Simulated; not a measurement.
## GdCoSi with kpoints.mp_grid.grid, scf.algorithm, scf.eigensolver.kind changed

Computed with a plane-wave PAW code (scalar-relativistic, PAW set soft_2): PBE, collinear spin, 420 eV cutoff, k-mesh 8×8×6. These are the settings of the reference run.

Cell:

```
Co Gd Si
1.0
     3.94475    0.00000    0.00000
     0.00000    3.94475    0.00000
     0.00000    0.00000    6.85622
Co Gd Si
2 2 2
Direct
  0.00000 0.00000 0.00000
  0.50000 0.50000 0.00000
  0.00000 0.50000 0.32160
  0.50000 0.00000 0.67840
  0.00000 0.50000 0.81759
  0.50000 0.00000 0.18241
```

The reference run of this cell is solved again as a single point with these keys changed:

| key | reference run | changed run |
| --- | --- | --- |
| kpoints.mp_grid.grid | [8, 8, 6] | [10, 10, 8] |
| scf.algorithm | not typed | density_mixing |
| scf.eigensolver.kind | not typed | davidson |

Task: Does this change matter?

Result: 

```
                                    quantity  reference run  changed run
energy, changed less reference (meV an atom)              0         -0.3
                              pressure (GPa)            0.0          0.0
                        largest force (eV/Å)           0.00         0.02
                        gap on the mesh (eV)           0.00         0.00
                     moment of the cell (μB)          14.36        14.46
```

The results hardly move, so these settings together matter little here. It took 21 iterations.

Caveats: the reference run: Gd without a U keeps its half-filled shell, but its 4f levels lie too near the Fermi level; the reference run: open f or d shells may hold a state above the lowest; a single point, atoms not relaxed again.

Cost: of two timed runs behind this (inputs of 6 atoms), the shorter needed 38 s of wall time and the longer 3.1 min, on 8 threads of Arm Neoverse V1. For example: PBE cell relaxation, 3.1 min. Launch command: `dft run input.yaml --threads 8 --pin off --max-ram 14336MiB --backend cpu --events-out ev --progress --plain --runs-dir out`. The hosts were shared, so the times are rough. The program was a development build.
